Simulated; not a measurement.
# KMo3S3: a ladder of calculations

Cell of run 1: a Materials Project structure (computed, not necessarily an observed phase), taken as it stands.

```cif
data_KMo3S3
_symmetry_space_group_name_H-M 'P6_3/m'
_symmetry_Int_Tables_number 176
_cell_length_a 8.8591
_cell_length_b 8.8591
_cell_length_c 4.4226
_cell_angle_alpha 90.000
_cell_angle_beta 90.000
_cell_angle_gamma 120.000
loop_
_atom_site_label
_atom_site_type_symbol
_atom_site_symmetry_multiplicity
_atom_site_Wyckoff_symbol
_atom_site_fract_x
_atom_site_fract_y
_atom_site_fract_z
K K 2 d 0.3333 0.6667 0.7500
Mo Mo 6 h 0.0325 0.8468 0.7500
S S 6 h 0.3523 0.0640 0.7500
```

One atom of each set is listed.

All runs are DFT with the program (plane waves and PAW, scalar-relativistic unless spin–orbit coupling is named, Γ-centred meshes, Fermi–Dirac smearing where given) in this cell.

Run 1: PBE, atoms as given; 420 eV, 5×5×8 k-points, smearing 0.05 eV.
Run 2: r2SCAN, atoms as given; 500 eV, 5×5×8 k-points, smearing 0.05 eV.
Run 3: LDA, atoms as given; 420 eV, 5×5×8 k-points, smearing 0.05 eV.

Question: What does each run give, and what moves the gradients most?

Answer: 

```json
{"run": "1", "K V_zz (η)": "0.68 (0.00)", "Mo V_zz (η)": "6.65 (0.82)", "S V_zz (η)": "-2.99 (0.03)"}
{"run": "2", "K V_zz (η)": "0.57 (0.00)", "Mo V_zz (η)": "6.87 (0.74)", "S V_zz (η)": "-2.78 (0.07)"}
{"run": "3", "K V_zz (η)": "0.62 (0.00)", "Mo V_zz (η)": "6.40 (0.88)", "S V_zz (η)": "-2.92 (0.09)"}
```

V_zz in 10²¹ V/m². Against run 1, the gradient tensors on these sites move by at most 0.30 in run 2 (Mo), 0.25 in run 3 (Mo).

Without spin–orbit coupling (the program notes it for Mo) the gradients can shift by some per cent, and by up to a factor of two, as the program warns. In runs 1, 2, 3 there is no gap above 0.1 eV, so the gradients can move by 10 % or more with the k-mesh. In runs 1, 3 the atoms aren't at the calculated equilibrium (largest force 0.40, 0.61 eV/Å).

Timing: 3 timed runs behind this (inputs of 14 atoms) took 57 s to 2 min of wall time each, on one thread of Arm Neoverse V2. Launch command: `dft run input.yaml --threads 1 --pin off --max-ram 2560MiB --backend cpu --events-out ev --progress --plain --runs-dir out`. The hosts were shared with other jobs. The program was a development build.
